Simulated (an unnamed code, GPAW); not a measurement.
This is a calculation of BW2 for GPAW 26.7.0 (ASE script). 

Contents of run.py:

```python
from ase import Atoms
from ase.dft.bandgap import bandgap
from ase.io import write
from ase.units import GPa
from gpaw import GPAW, PW, setup_paths

setup_paths.insert(0, '.')

atoms = Atoms(['W', 'W', 'W', 'W', 'B', 'B'],
              cell=[[-2.784, 2.784, 2.372],
                    [2.784, -2.784, 2.372],
                    [2.784, 2.784, -2.372]],
              scaled_positions=[[0.8308, 0.6692, 0.5],
                                [0.3308, 0.8308, 0.1616],
                                [0.1692, 0.3308, 0.5],
                                [0.6692, 0.1692, 0.8384],
                                [0.75, 0.75, 0.0],
                                [0.25, 0.25, 0.0]],
              pbc=True)

calc = GPAW(mode=PW(800),
            xc='PBEsol',
            kpts={'size': (7, 7, 7), 'gamma': True},
            occupations={'name': 'fermi-dirac', 'width': 0.05},
            nbands=55,
            convergence={'density': 1e-05, 'energy': 1e-05},
            maxiter=150,
            txt='gpaw.txt')
atoms.calc = calc
energy = atoms.get_potential_energy()
forces = atoms.get_forces()
stress = atoms.get_stress()
calc.write('gs.gpw')
write('result.traj', atoms)
print(f'Energy: {energy:.6f} eV')
print('Forces (eV/A):')
print(forces.round(4))
print('Stress (GPa):', (stress / GPa).round(3))
print('Fermi level:', round(calc.get_fermi_level(), 4), 'eV')
print(f'Gap: {bandgap(calc)[0]:.4f} eV, direct: {bandgap(calc, direct=True)[0]:.4f} eV')
```

Potentials or basis: PAW data sets generated in the run's folder for this functional, pw.

Command:

```sh
$ gpaw-setup -f PBEsol B W
$ OMP_NUM_THREADS=1 python run.py
```

Task: What does the same run look like in the unnamed code? Potentials or basis there: all-electron LAPW, scalar-relativistic.

Result: As run (cutoffs and basis follow the program's own potentials, and thresholds, step limits or extra output files can differ):

The input input.yaml:

```yaml
crystal:
  lattice:
    - [-2.784, 2.784, 2.372]
    - [2.784, -2.784, 2.372]
    - [2.784, 2.784, -2.372]
  atoms:
    - { symbol: W, position: [0.8308, 0.6692, 0.5] }
    - { symbol: W, position: [0.3308, 0.8308, 0.1616] }
    - { symbol: W, position: [0.1692, 0.3308, 0.5] }
    - { symbol: W, position: [0.6692, 0.1692, 0.8384] }
    - { symbol: B, position: [0.75, 0.75, 0.0] }
    - { symbol: B, position: [0.25, 0.25, 0.0] }
kpoints:
  mp_grid: { grid: [7, 7, 7] }
scf:
  occupations: { method: fermi_dirac, width: 0.05 }
hamiltonian:
  xc: pbesol
  pseudopotentials: { kind: all_electron, lapw: { basis_error: 0.001 } }
output:
  forces: true
  stress: true
  eigenvalues: true
  populations: true
```

Potentials or basis: all-electron LAPW, scalar-relativistic.

Run with:

```sh
$ dft run input.yaml --threads 4 --pin off --max-ram 12288MiB --backend cpu --events-out ev --progress --plain --runs-dir out
```

Both were run:

|  | GPAW | unnamed code |
| --- | --- | --- |
| Pressure | -3.9 GPa | -3.4 GPa |
| Largest force | 0.107 eV/Å | 0.106 eV/Å |

Where the unnamed code's input types no cutoff or centring, it takes its own default and a Γ-centred mesh.

Pressure is positive in compression.

Wall-clock times with 6 atoms in the input: PBEsol single point in the unnamed code, 39 s on 4 threads of Arm Neoverse V1. The hosts were shared, and the unnamed code was a development build.
